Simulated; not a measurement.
All cells below were computed with r2SCAN (plane-wave PAW, no spin polarisation, atoms fixed as given).

Task: Which of them gave these results: gap on the mesh 4.26 eV, pressure -3.7 GPa, largest force 0.00 eV/Å, largest positive Bader charge +1.53 e?
A.
K3P (500 eV, 7×7×4 mesh on the cell that ran, as a rule the primitive one, fermi-dirac 0.1 eV)
```cif
data_structure
_symmetry_space_group_name_H-M 'P6_3/mmc'
_symmetry_Int_Tables_number 194
_cell_length_a 5.6844
_cell_length_b 5.6844
_cell_length_c 10.0384
_cell_angle_alpha 90.000
_cell_angle_beta 90.000
_cell_angle_gamma 120.000
_cell_volume 280.91
loop_
_atom_site_label
_atom_site_type_symbol
_atom_site_symmetry_multiplicity
_atom_site_Wyckoff_symbol
_atom_site_fract_x
_atom_site_fract_y
_atom_site_fract_z
_atom_site_occupancy
P1 P 2 c 0.33333 0.66667 0.25000 1
K1 K 4 f 0.33333 0.66667 0.58330 1
K2 K 2 b 0.00000 0.00000 0.25000 1
```
B.
YSb (500 eV, 9×9×9 mesh on the cell that ran, as a rule the primitive one, gaussian 0.193 eV)
Space group Fm-3m (No. 225). a = 6.324 Å, b = 6.324 Å, c = 6.324 Å, α = 90.00°, β = 90.00°, γ = 90.00°
```tsv
atom	site	symmetry	x	y	z
Sb	4b	m-3m	0.5000	0.0000	0.0000
Y	4a	m-3m	0.0000	0.0000	0.0000
```
C.
CaO (500 eV, 9×9×9 mesh on the cell that ran, as a rule the primitive one, fermi-dirac 0.1 eV)
```cif
data_structure
_symmetry_space_group_name_H-M 'Fm-3m'
_symmetry_Int_Tables_number 225
_cell_length_a 4.8494
_cell_length_b 4.8494
_cell_length_c 4.8494
_cell_angle_alpha 90.000
_cell_angle_beta 90.000
_cell_angle_gamma 90.000
_cell_volume 114.04
loop_
_atom_site_label
_atom_site_type_symbol
_atom_site_symmetry_multiplicity
_atom_site_Wyckoff_symbol
_atom_site_fract_x
_atom_site_fract_y
_atom_site_fract_z
_atom_site_occupancy
Ca1 Ca 4 a 0.00000 0.00000 0.00000 1
O1 O 4 b 0.50000 0.00000 0.00000 1
```

Result: C. The others gave K3P: gap 0.63 eV, -0.1 GPa; YSb: no gap, -3.1 GPa.

Origins: K3P, a database entry at a rescaled volume; YSb, a known structure type with other elements, at an estimated volume; CaO, a database entry at a rescaled volume. Caveats for one or more cells: wide smearing.

Time and hardware: 3 timed runs behind this (inputs of 2 to 8 atoms) needed 11 s to 1.9 min of wall time each, on one thread (processor not recorded). The program was a development build.
